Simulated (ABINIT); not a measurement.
# CaO (Fm-3m) in ABINIT: a series of runs

One crystal, CaO, is run at these levels: TB-mBJ, LDA; tasks: band structure, equation of state.

Everything below comes from runs of ABINIT 10.8.3 (patched build). Logs are shortened: lines on timing, memory, paths and dates and some standing lists are left out, and cuts for length are marked. The log counts tension as positive stress, the text compression.

**1. The structure**

Symmetry: Fm-3m, No. 225, cubic system. The conventional cell has a = 4.807 Å, b = 4.807 Å, c = 4.807 Å, α = 90.00°, β = 90.00°, γ = 90.00°. Ca (site symmetry m-3m) is surrounded by 6 O at 2.40 Å. O (site symmetry m-3m) is surrounded by 6 Ca at 2.40 Å.

The cell is a database's computed one.

**2. Band structure, TB-mBJ**

Contents of run.abi:

```
# Datasets: ground state, then fixed potential
ndtset 2

# Pseudopotentials
pp_dirpath "./"
pseudos "Ca.LDA_PW-JTH.xml, O.LDA_PW-JTH.xml"

# Structure
acell 3.3991410632 3.3991410632 3.3991410632 Angstrom
rprim
     0.0000000000     0.7071067812     0.7071067812
     0.7071067812     0.0000000000     0.7071067812
     0.7071067812     0.7071067812     0.0000000000
ntypat 2
znucl 20 8
natom 2
typat 1 2
xred
     0.0000000000     0.0000000000     0.0000000000
     0.5000000000     0.5000000000     0.5000000000

# Plane-wave basis
ecut 28.0
pawecutdg 50.0

# Exchange and correlation
ixc -208012
usekden 1
pawxcdev 0

# Bands and occupations
occopt 3
tsmear 0.05 eV

# SCF cycle
nstep 100
diemix 0.3
optforces 0
optstress 0

# Output
iomode 3
prtwf 0
prteig 0
prtebands 0
prtden1 1
prtkden1 1

# Dataset 1
kptopt1 1
ngkpt1 10 10 10
nshiftk1 1
shiftk1 0.0 0.0 0.0
nband1 12
tolvrs1 1.0e-7

# Dataset 2: bands along G-X-W-K-G-L-U-W-L-K
iscf2 -2
getden2 1
getkden2 1
nband2 18
nbdbuf2 4
tolwfr2 1.0e-11
kptopt2 -9
ndivsm2 8
prteig2 1
prtvol2 -3
kptbounds2
     0.0000000000     0.0000000000     0.0000000000
     0.5000000000     0.0000000000     0.5000000000
     0.5000000000     0.2500000000     0.7500000000
     0.3750000000     0.3750000000     0.7500000000
     0.0000000000     0.0000000000     0.0000000000
     0.5000000000     0.5000000000     0.5000000000
     0.6250000000     0.2500000000     0.6250000000
     0.5000000000     0.2500000000     0.7500000000
     0.5000000000     0.5000000000     0.5000000000
     0.3750000000     0.3750000000     0.7500000000
```

Potentials or basis: JTH PAW LDA v2.0.

The run is started by

```bash
> mpirun --bind-to none -np 4 abinit run.abi > log 2>&1
```

run.abo:

```text
.Version 10.8.3 of ABINIT
 DATASET    1 : space group Fm -3 m (#225); Bravais cF (face-center cubic)
================================================================================
 Values of the parameters that define the memory need for DATASET  1.
     intxc =       0    ionmov =       0      iscf =       7    lmnmax =      18
     lnmax =       6     mgfft =      32  mpssoang =       3    mqgrid =    3001
     natom =       2  nloc_mem =       2    nspden =       1   nspinor =       1
    nsppol =       1      nsym =      48    n1xccc =       1    ntypat =       2
    occopt =       3   xclevel =       2
       mpw =        1343          nfft =       32768          nkpt =          47
Pmy_natom=         1
 PAW method is used; the additional fine FFT grid is defined by:
   mgfftf=        45    nfftf =     91125
================================================================================
================================================================================

 DATASET    2 : space group Fm -3 m (#225); Bravais cF (face-center cubic)
================================================================================
 Values of the parameters that define the memory need for DATASET  2.
     intxc =       0    ionmov =       0      iscf =      -2    lmnmax =      18
     lnmax =       6     mgfft =      32  mpssoang =       3    mqgrid =    3001
     natom =       2  nloc_mem =       2    nspden =       1   nspinor =       1
    nsppol =       1      nsym =      48    n1xccc =       1    ntypat =       2
    occopt =       3   xclevel =       2
       mpw =        1363          nfft =       32768          nkpt =         139
Pmy_natom=         1
 PAW method is used; the additional fine FFT grid is defined by:
   mgfftf=        45    nfftf =     91125
================================================================================
================================================================================

--------------------------------------------------------------------------------
------------- Echo of variables that govern the present computation ------------
--------------------------------------------------------------------------------
 -outvars: echo values of preprocessed input variables --------
            acell      6.4234456728E+00  6.4234456728E+00  6.4234456728E+00 Bohr
              amu      4.00780000E+01  1.59994000E+01
           diemix      3.00000000E-01
             ecut      2.80000000E+01 Hartree
           getden1          0
           getden2          1
          getkden1          0
          getkden2          1
             iscf1          7
             iscf2         -2
              ixc     -208012
           jdtset        1    2
           kptopt1          1
           kptopt2         -9
         kptrlatt       10    0    0      0   10    0      0    0   10
          kptrlen1     6.42344567E+01
          kptrlen2     3.00000000E+01
            natom           2
            nband1         12
            nband2         18
           nbdbuf1          0
           nbdbuf2          4
           ndtset           2
           ndivsm1          0
           ndivsm2          8
            ngfft          32      32      32
          ngfftdg          45      45      45
             nkpt1         47
             nkpt2        139
            nstep         100
             nsym          48
           ntypat           2
           occopt           3
        optforces           0
        optstress           0
        pawecutdg      5.00000000E+01 Hartree
         pawxcdev           0
        prtebands           0
           prteig1          0
           prteig2          1
          prtkden           1
           prtvol1          0
           prtvol2         -3
            prtwf           0
            rprim      0.0000000000E+00  7.0710678120E-01  7.0710678120E-01
                       7.0710678120E-01  0.0000000000E+00  7.0710678120E-01
                       7.0710678120E-01  7.0710678120E-01  0.0000000000E+00
           shiftk1     0.00000000E+00  0.00000000E+00  0.00000000E+00
           shiftk2     5.00000000E-01  5.00000000E-01  5.00000000E-01
          spgroup         225
           tolvrs1     1.00000000E-07
           tolvrs2     0.00000000E+00
           tolwfr1     0.00000000E+00
           tolwfr2     1.00000000E-11
           tsmear      1.83746611E-03 Hartree
            typat      1  2
          usekden           1
           useylm           1
           xangst      0.0000000000E+00  0.0000000000E+00  0.0000000000E+00
                       2.4035556960E+00  2.4035556960E+00  2.4035556960E+00
            xcart      0.0000000000E+00  0.0000000000E+00  0.0000000000E+00
                       4.5420619939E+00  4.5420619939E+00  4.5420619939E+00
[... 221 lines left out ...]
 Angles (23,13,12)=  6.00000000E+01  6.00000000E+01  6.00000000E+01 degrees

 Coarse grid specifications (used for wave-functions):

 getcut: wavevector=  0.0000  0.0000  0.0000  ngfft=  32  32  32
         ecut(hartree)=     28.000   => boxcut(ratio)=   2.09140

 Fine grid specifications (used for densities):

 getcut: wavevector=  0.0000  0.0000  0.0000  ngfft=  45  45  45
         ecut(hartree)=     50.000   => boxcut(ratio)=   2.15196
--------------------------------------------------------------------------------

================================================================================
 Non-SCF case, kpt    1 (  0.00000  0.00000  0.00000), residuals and eigenvalues=
  5.33E-12  5.07E-12  2.09E-12  8.22E-12  2.89E-12  3.74E-12  8.12E-12  4.05E-12
  3.73E-12  5.69E-12  8.97E-12  5.15E-13  9.65E-12  4.60E-12  1.27E-11  3.97E-09
  1.75E-08  3.23E-05
 -1.2407E+00 -5.0180E-01 -5.0180E-01 -5.0180E-01 -4.1857E-01  1.9739E-01
  1.9739E-01  1.9739E-01  4.5252E-01  4.6394E-01  4.6394E-01  4.6394E-01
  4.9574E-01  4.9574E-01  8.6604E-01  1.0541E+00  1.0541E+00  1.0541E+00
 Non-SCF case, kpt    2 (  0.02174  0.00000  0.02174), residuals and eigenvalues=
  7.80E-12  5.94E-12  3.69E-12  3.32E-12  5.92E-12  2.44E-12  2.93E-12  7.03E-12
  2.05E-12  6.77E-12  3.19E-12  8.35E-12  3.55E-12  8.27E-12  6.42E-12  3.73E-09
  1.12E-07  4.33E-09
[... 948 lines left out ...]
 Non-SCF case, kpt  138 (  0.38393  0.38393  0.73214), residuals and eigenvalues=
  2.26E-12  4.99E-12  6.31E-12  2.55E-12  4.69E-12  1.84E-12  4.20E-12  7.01E-13
  4.86E-12  2.55E-12  9.71E-12  5.60E-12  3.57E-12  7.91E-12  5.02E-12  7.93E-12
  6.27E-08  5.70E-06
 -1.2372E+00 -5.2176E-01 -5.1487E-01 -5.0619E-01 -3.9838E-01  1.5496E-01
  1.6290E-01  1.7015E-01  4.4336E-01  5.2303E-01  5.2722E-01  5.4575E-01
  5.6354E-01  7.4537E-01  7.7777E-01  7.9474E-01  9.5098E-01  1.0145E+00
 Non-SCF case, kpt  139 (  0.37500  0.37500  0.75000), residuals and eigenvalues=
  4.94E-12  1.91E-12  1.91E-12  2.07E-12  9.51E-12  6.04E-12  3.04E-12  2.75E-12
  3.54E-12  2.88E-12  2.99E-12  4.26E-12  1.02E-12  2.54E-12  5.23E-12  6.57E-12
  3.82E-10  6.76E-07
 -1.2372E+00 -5.2025E-01 -5.1558E-01 -5.0643E-01 -3.9984E-01  1.5802E-01
  1.6237E-01  1.7161E-01  4.3749E-01  5.2553E-01  5.2697E-01  5.4773E-01
  5.6025E-01  7.4437E-01  7.7340E-01  8.0290E-01  9.5128E-01  1.0100E+00

Result for kinetic energy density :

--------------------------------------------------------------------------------
 Total kinetic energy density [Ha/Bohr^3]
)     Maximum=    2.4390E+00  at reduced coord.    0.4889    0.5111    0.5111
)     Minimum=    1.8890E-03  at reduced coord.    0.2444    0.2444    0.2444
   Integrated=    1.8363E+01
--------------------------------------------------------------------------------

--- !ResultsGS
iteration_state: {dtset: 2, }
comment   : Summary of ground state results
lattice_vectors:
- [  0.0000000,   4.5420620,   4.5420620, ]
- [  4.5420620,   0.0000000,   4.5420620, ]
- [  4.5420620,   4.5420620,   0.0000000, ]
lattice_lengths: [   6.42345,    6.42345,    6.42345, ]
lattice_angles: [ 60.000,  60.000,  60.000, ] # degrees, (23, 13, 12)
lattice_volume:   1.8740845E+02
convergence: {deltae:  0.000E+00, res2:  0.000E+00, residm:  9.997E-12, diffor:  0.000E+00, }
etotal    :  -4.37945627E+01
entropy   :   0.00000000E+00
fermie    :   2.78090014E-01
cartesian_stress_tensor: null
pressure_GPa: null
xred      :
- [  0.0000E+00,   0.0000E+00,   0.0000E+00, Ca]
- [  5.0000E-01,   5.0000E-01,   5.0000E-01,  O]
cartesian_forces: null
force_length_stats: {min: null, max: null, mean: null, }
...

 Integrated electronic density in atomic spheres:
 ------------------------------------------------
 Atom  Sphere_radius  Integrated_density
    1        1.91415          7.50676606
    2        1.41465          4.63341423

================================================================================

 ----iterations are completed or convergence reached----

 Mean square residual over all n,k,spin=   41.333E-13; max=  99.972E-13
 reduced coordinates (array xred) for    2 atoms
       0.000000000000      0.000000000000      0.000000000000
       0.500000000000      0.500000000000      0.500000000000

 cartesian coordinates (angstrom) at end:
    1      0.00000000000000     0.00000000000000     0.00000000000000
    2      2.40355569604410     2.40355569604410     2.40355569604410
 length scales=  6.423445672775  6.423445672775  6.423445672775 bohr
              =  3.399141063200  3.399141063200  3.399141063200 angstroms
 Eigenvalues (hartree) for nkpt= 139  k points:
 kpt#   1, nband= 18, wtk=  1.00000, kpt=  0.0000  0.0000  0.0000 (reduced coord)
  -1.24071   -0.50180   -0.50180   -0.50180   -0.41857    0.19739    0.19739    0.19739
   0.45252    0.46394    0.46394    0.46394    0.49574    0.49574    0.86604    1.05408
   1.05408    1.05408
 kpt#   2, nband= 18, wtk=  1.00000, kpt=  0.0217  0.0000  0.0217 (reduced coord)
  -1.24070   -0.50209   -0.50183   -0.50183   -0.41823    0.19641    0.19727    0.19727
   0.45348    0.46349    0.46451    0.46451    0.49588    0.49668    0.86652    1.05263
   1.05263    1.05495
 kpt#   3, nband= 18, wtk=  1.00000, kpt=  0.0435  0.0000  0.0435 (reduced coord)
  -1.24064   -0.50294   -0.50192   -0.50192   -0.41723    0.19358    0.19692    0.19692
   0.45617    0.46217    0.46621    0.46621    0.49631    0.49957    0.86792    1.04845
   1.04845    1.05758
 kpt#   4, nband= 18, wtk=  1.00000, kpt=  0.0652  0.0000  0.0652 (reduced coord)
  -1.24056   -0.50426   -0.50207   -0.50207   -0.41567    0.18921    0.19636    0.19636
   0.46002    0.46008    0.46900    0.46900    0.49701    0.50456    0.87015    1.04196
   1.04196    1.06201
 kpt#   5, nband= 18, wtk=  1.00000, kpt=  0.0870  0.0000  0.0870 (reduced coord)
[... 525 lines left out ...]
   0.45615    0.51609    0.53222    0.54142    0.56964    0.73081    0.77496    0.80732
   0.94469    1.02580
 kpt# 137, nband= 18, wtk=  1.00000, kpt=  0.3929  0.3929  0.7143 (reduced coord)
  -1.23723   -0.52362   -0.51380   -0.50591   -0.39672    0.15163    0.16323    0.16870
   0.44961    0.51939    0.52940    0.54361    0.56668    0.74028    0.77801    0.79712
   0.94879    1.01980
 kpt# 138, nband= 18, wtk=  1.00000, kpt=  0.3839  0.3839  0.7321 (reduced coord)
  -1.23718   -0.52176   -0.51487   -0.50619   -0.39838    0.15496    0.16290    0.17015
   0.44336    0.52303    0.52722    0.54575    0.56354    0.74537    0.77777    0.79474
   0.95098    1.01454
 kpt# 139, nband= 18, wtk=  1.00000, kpt=  0.3750  0.3750  0.7500 (reduced coord)
  -1.23715   -0.52025   -0.51558   -0.50643   -0.39984    0.15802    0.16237    0.17161
   0.43749    0.52553    0.52697    0.54773    0.56025    0.74437    0.77340    0.80290
   0.95128    1.01003

== END DATASET(S) ==============================================================
================================================================================

 -outvars: echo values of variables after computation  --------
            acell      6.4234456728E+00  6.4234456728E+00  6.4234456728E+00 Bohr
           etotal1    -4.3794562695E+01
            fcart1     9.9999999999E+99  9.9999999999E+99  9.9999999999E+99
                       9.9999999999E+99  9.9999999999E+99  9.9999999999E+99
            rprim      0.0000000000E+00  7.0710678120E-01  7.0710678120E-01
                       7.0710678120E-01  0.0000000000E+00  7.0710678120E-01
                       7.0710678120E-01  7.0710678120E-01  0.0000000000E+00
           strten1     9.9999999999E+99  9.9999999999E+99  9.9999999999E+99
                       9.9999999999E+99  9.9999999999E+99  9.9999999999E+99
           xangst      0.0000000000E+00  0.0000000000E+00  0.0000000000E+00
                       2.4035556960E+00  2.4035556960E+00  2.4035556960E+00
             xred      0.0000000000E+00  0.0000000000E+00  0.0000000000E+00
                       5.0000000000E-01  5.0000000000E-01  5.0000000000E-01
 Calculation completed.
```

Wall time 1.8 min (4 MPI ranks of Arm Neoverse V1, shared host); peak memory 0.52 GiB.

What came out:

```
Band gap on the k mesh                                : 5.27 eV, indirect (least direct gap 5.59 eV)
Band gap along the path                               : 5.27 eV, indirect (least direct gap 5.59 eV)
Valence electrons inside the program's atomic spheres : Ca 7.51; O 4.63
```

Levels at the corners of the path, in eV from the valence-band top:
```tsv
point	band 4	band 5	band 6	band 7	band 8	band 9	band 10	band 11	band 12	band 13
Γ	-19.03	-16.76	0.00	0.00	0.00	6.94	7.25	7.25	7.25	8.12
X	-19.20	-16.61	-1.04	-0.32	-0.32	5.27	8.53	9.04	9.90	9.90
W	-19.34	-16.23	-1.13	-0.82	-0.82	7.54	7.54	8.72	9.90	10.12
K	-19.15	-16.25	-1.07	-0.95	-0.70	6.53	8.93	8.97	9.53	9.87
Γ	-19.03	-16.76	0.00	0.00	0.00	6.94	7.25	7.25	7.25	8.12
L	-19.06	-15.69	-2.09	-1.07	-1.07	8.13	9.00	9.00	10.58	10.58
U	-19.15	-16.25	-1.07	-0.95	-0.70	6.53	8.93	8.97	9.53	9.87
W	-19.34	-16.23	-1.13	-0.82	-0.82	7.54	7.54	8.72	9.90	10.12
L	-19.06	-15.69	-2.09	-1.07	-1.07	8.13	9.00	9.00	10.58	10.58
K	-19.15	-16.25	-1.07	-0.95	-0.70	6.53	8.93	8.97	9.53	9.87
```

Caveat: the constant c of TB-mBJ comes from the pseudo density here, which moves gaps by up to 0.3 eV between sets of potentials; the PAW data sets were made with another functional, which shifts forces and pressure a little.

**3. Equation of state, LDA**

Contents of run.abi:

```
# Datasets: one volume each
ndtset 7
scalecart1 3*0.9795861087
scalecart2 3*0.9864848297
scalecart3 3*0.9932883884
scalecart4 3*1.0000000000
scalecart5 3*1.0066227096
scalecart6 3*1.0131594038
scalecart7 3*1.0196128224

# Pseudopotentials
pp_dirpath "./"
pseudos "Ca.LDA_PW-JTH.xml, O.LDA_PW-JTH.xml"

# Structure
acell 3.3991410632 3.3991410632 3.3991410632 Angstrom
rprim
     0.0000000000     0.7071067812     0.7071067812
     0.7071067812     0.0000000000     0.7071067812
     0.7071067812     0.7071067812     0.0000000000
ntypat 2
znucl 20 8
natom 2
typat 1 2
xred
     0.0000000000     0.0000000000     0.0000000000
     0.5000000000     0.5000000000     0.5000000000

# Plane-wave basis
ecut 23.0
pawecutdg 45.0

# k points
kptopt 1
ngkpt 10 10 10
nshiftk 1
shiftk 0.0 0.0 0.0

# Exchange and correlation
ixc 7

# Bands and occupations
nband 12
occopt 3
tsmear 0.05 eV

# SCF cycle
nstep 100
tolvrs 1.0e-9

# Output
iomode 3
prtwf 0
prtden 0
prteig 0
prtebands 0
```

Potentials or basis: JTH PAW LDA v2.0.

The run is started by

```bash
> mpirun --bind-to none -np 4 abinit run.abi > log 2>&1
```

Run time: 33 s. Hardware: 4 MPI ranks of Arm Neoverse V1, shared host; peak memory 0.44 GiB.

It converged, with:

| Quantity | Value |
| --- | --- |
| Equilibrium volume | 13.05 Å³/atom (rough: see the caveat) |
| Bulk modulus | 129 GPa (rough) |

Energy against volume, from the lowest point:
```csv
volume (Å³/atom),energy (meV/atom)
13.052,0.00
13.330,2.39
13.608,9.01
13.886,19.42
14.163,33.19
14.441,49.95
14.719,69.38
```

Caveat: pressures at fixed basis lie under the slope of the energies; the minimum lies near or beyond the end of the volumes run.

**4. For comparison**

An earlier run on the cell as given: functional PBEsol; potentials or basis PseudoDojo NC SR PBEsol v0.4.1 standard; cutoff 1143 eV; k mesh 10 × 10 × 10; occupations fermi-dirac, width 0.05 eV; no spin polarisation.

- Pressure: -3.0 GPa
- Band gap on the k mesh: 3.56 eV, indirect (least direct gap 3.94 eV)
- Valence electrons inside the program's atomic spheres: Ca 7.64; O 6.14

**5. The runs side by side**

```csv
task,level,potentials or basis,cutoff (eV),fine-grid cutoff,gap on the mesh (eV)
band structure,TB-mBJ,JTH PAW LDA v2.0,762,1360.57 eV,5.27
equation of state,LDA,JTH PAW LDA v2.0,626,1224.51 eV,-
single point,PBEsol,PseudoDojo NC SR PBEsol v0.4.1 standard,1143,-,3.56
```

Alike in all rows: no spin polarisation; cell as given; k mesh 10 × 10 × 10; smearing fermi-dirac 0.05 eV.

Caveats: the constant c of TB-mBJ comes from the pseudo density here, which moves gaps by up to 0.3 eV between sets of potentials (some runs); the PAW data sets were made with another functional, which shifts forces and pressure a little (some runs); pressures at fixed basis lie under the slope of the energies (some runs); the minimum lies near or beyond the end of the volumes run (some runs).

Absolute energies hang on the potentials; compare differences alone.
